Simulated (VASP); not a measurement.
# IrO2 (P4_2/mnm) in VASP: further runs, part 2 of 2

VASP 6.6.1. Earlier steps stand in the parts before.

### 3 Density of states, PBE+U, collinear spin, antiferromagnetic start

The COD entry that gives the cell may itself be a prediction, so a difference from it is no test against experiment.

POSCAR

```
IrO2
1.0
    4.5051000000      0.0000000000      0.0000000000
    0.0000000000      4.5051000000      0.0000000000
    0.0000000000      0.0000000000      3.1586000000
Ir O
2 4
Direct
    0.5000000000      0.5000000000      0.5000000000
    0.0000000000      0.0000000000      0.0000000000
    0.8077000000      0.1923000000      0.5000000000
    0.6923000000      0.6923000000      0.0000000000
    0.1923000000      0.8077000000      0.5000000000
    0.3077000000      0.3077000000      0.0000000000
```

INCAR.step1

```
  PREC = Accurate
  ENCUT = 520
  EDIFF = 1E-6
  ISMEAR = -1
  SIGMA = 0.02
  LREAL = False
  LASPH = True
  NELM = 150
  ALGO = Normal
  ISIF = 2
  LWAVE = False
  LCHARG = True
  ISPIN = 2
  MAGMOM = 0.6 -0.6 0 0 0 0
  LMAXMIX = 4
  LDAU = True
  LDAUTYPE = 2
  LDAUL = 2 -1
  LDAUU = 2 0
  LDAUJ = 0 0
  LDAUPRINT = 1
  GGA = PE
  NBANDS = 34
```

KPOINTS.step1

```
Automatic mesh
0
Gamma
  6 6 8
```

INCAR.step2

```
  PREC = Accurate
  ENCUT = 520
  EDIFF = 1E-6
  ISMEAR = -5
  SIGMA = 0.02
  LREAL = False
  LASPH = True
  NELM = 150
  ALGO = Normal
  ISIF = 2
  LWAVE = False
  LCHARG = False
  ISPIN = 2
  MAGMOM = 0.6 -0.6 0 0 0 0
  LORBIT = 10
  LMAXMIX = 4
  LDAU = True
  LDAUTYPE = 2
  LDAUL = 2 -1
  LDAUU = 2 0
  LDAUJ = 0 0
  LDAUPRINT = 1
  GGA = PE
  NBANDS = 34
  NEDOS = 2001
  ICHARG = 11
```

KPOINTS.step2

```
Automatic mesh
0
Gamma
  9 9 12
```

Potentials or basis: VASP PAW PBE potentials, release 64 (Ir, O).

On the command line:

```
$ cat potpaw_PBE.64/Ir/POTCAR potpaw_PBE.64/O/POTCAR > POTCAR
$ cp INCAR.step1 INCAR
$ cp KPOINTS.step1 KPOINTS
$ mpirun -np 1 vasp_std > vasp.out
$ cp INCAR.step2 INCAR
$ cp KPOINTS.step2 KPOINTS
$ mpirun -np 1 vasp_std > vasp.out
```

OUTCAR:

```text
PREC = Accurate
   ENCUT = 520
   EDIFF = 1E-6
   ISMEAR = -5
   LREAL = False
   LASPH = True
   NELM = 150
   ISIF = 2
   ISPIN = 2
   LORBIT = 10
   GGA = PE
   ICHARG = 11

 ion  position               nearest neighbor table
   1  0.500  0.500  0.500-   3 1.96   5 1.96   4 2.00   6 2.00   4 2.00   6 2.00
   2  0.000  0.000  0.000-   4 1.96   6 1.96   5 2.00   3 2.00   3 2.00   5 2.00
   3  0.808  0.192  0.500-   1 1.96   2 2.00   2 2.00
   4  0.692  0.692  0.000-   2 1.96   1 2.00   1 2.00
   5  0.192  0.808  0.500-   1 1.96   2 2.00   2 2.00
   6  0.308  0.308  0.000-   2 1.96   1 2.00   1 2.00

  LATTYP: Found a simple tetragonal cell.
 ALAT       =     4.5051000000
 C/A-ratio  =     0.7011165124

  Lattice vectors:

 A1 = (   4.5051000000,   0.0000000000,   0.0000000000)
 A2 = (   0.0000000000,   4.5051000000,   0.0000000000)
[... 2022 lines left out ...]
  --------------------------------------------------------------------------------------
  -------------------------------------------------------------------------------------
  Total        2.3404600      2.3404600      2.6009692      0.0000000      0.0000000      0.0000000
  in kB       58.4935939     58.4935939     65.0043303      0.0000000      0.0000000      0.0000000
  external PRESSURE =      60.6638394 kB  Pullay stress =       0.0000000 kB

 VOLUME and BASIS-vectors are now :
 -----------------------------------------------------------------------------
  energy-cutoff  :      520.00
  volume of cell :       64.11
      direct lattice vectors                 reciprocal lattice vectors
     4.505100000  0.000000000  0.000000000     0.221970655  0.000000000  0.000000000
     0.000000000  4.505100000  0.000000000     0.000000000  0.221970655  0.000000000
     0.000000000  0.000000000  3.158600000     0.000000000  0.000000000  0.316595960

 POSITION                                       TOTAL-FORCE (eV/Angst)
 -----------------------------------------------------------------------------------
      2.25255      2.25255      1.57930         0.000000     -0.000000      0.000000
      0.00000      0.00000      0.00000         0.000000     -0.000000      0.000000
      3.63877      0.86633      1.57930         0.040469     -0.040469     -0.000000
      3.11888      3.11888      0.00000        -0.040469     -0.040469     -0.000000
      0.86633      3.63877      1.57930        -0.040469      0.040469      0.000000
      1.38622      1.38622      0.00000         0.040469      0.040469      0.000000
 -----------------------------------------------------------------------------------
    total drift:                                0.000000      0.000000     -0.000000

  FREE ENERGIE OF THE ION-ELECTRON SYSTEM (eV)
  ---------------------------------------------------
  free  energy   TOTEN  =       -38.6592682724 eV

  energy  without entropy=      -38.6592682724  energy(sigma->0) =      -38.65926827

 total charge

# of ion       s       p       d       tot
------------------------------------------
    1        0.621   0.829   6.987   8.437
    2        0.621   0.829   6.987   8.437
    3        1.554   3.456   0.000   5.010
    4        1.554   3.456   0.000   5.010
    5        1.554   3.456   0.000   5.010
    6        1.554   3.456   0.000   5.010
--------------------------------------------------
tot          7.458  15.482  13.974  36.913

 magnetization (x)

# of ion       s       p       d       tot
------------------------------------------
    1       -0.000  -0.000   0.000   0.000
    2        0.000   0.000  -0.000  -0.000
    3       -0.000  -0.000   0.000  -0.000
    4        0.000   0.000   0.000   0.000
    5       -0.000  -0.000   0.000  -0.000
    6        0.000   0.000   0.000   0.000
--------------------------------------------------
tot          0.000   0.000   0.000   0.000
```

Wall time 4.5 min (1 thread of AMD EPYC 9R45 (Zen 5), shared host); peak memory 0.39 GiB.

What came out:

- Net moment: 0.00 μB per cell
- Valence electrons inside the program's atomic spheres: Ir 8.44; O 5.01

Levels at points of the mesh, in eV from the Fermi level:
Spin up:
| k point | band 19 | band 20 | band 21 | band 22 | band 23 | band 24 |
| --- | --- | --- | --- | --- | --- | --- |
| (0.00, 0.00, 0.00) | -2.52 | -2.44 | -2.03 | 1.09 | 1.23 | 4.46 |
| (0.00, 0.00, 0.50) | -0.68 | -0.68 | 0.21 | 0.21 | 2.69 | 2.69 |
Spin down:
| k point | band 19 | band 20 | band 21 | band 22 | band 23 | band 24 |
| --- | --- | --- | --- | --- | --- | --- |
| (0.00, 0.00, 0.00) | -2.52 | -2.44 | -2.03 | 1.09 | 1.23 | 4.46 |
| (0.00, 0.00, 0.50) | -0.68 | -0.68 | 0.21 | 0.21 | 2.69 | 2.69 |

Eigenvalues of the final occupation matrices:
| site | spin | trace | eigenvalues |
| --- | --- | --- | --- |
| site 1 d | 1 | 3.53 | 0.46 0.51 0.77 0.85 0.93 |
| site 1 d | 2 | 3.53 | 0.46 0.51 0.77 0.85 0.93 |
| site 2 d | 1 | 3.53 | 0.46 0.51 0.77 0.85 0.93 |
| site 2 d | 2 | 3.53 | 0.46 0.51 0.77 0.85 0.93 |

Caveat: spin-orbit coupling is left out, which moves the levels of the heavy elements; tetrahedron occupations give inexact forces and stress in metals. The state reached can hang on the start; a lower one may exist.
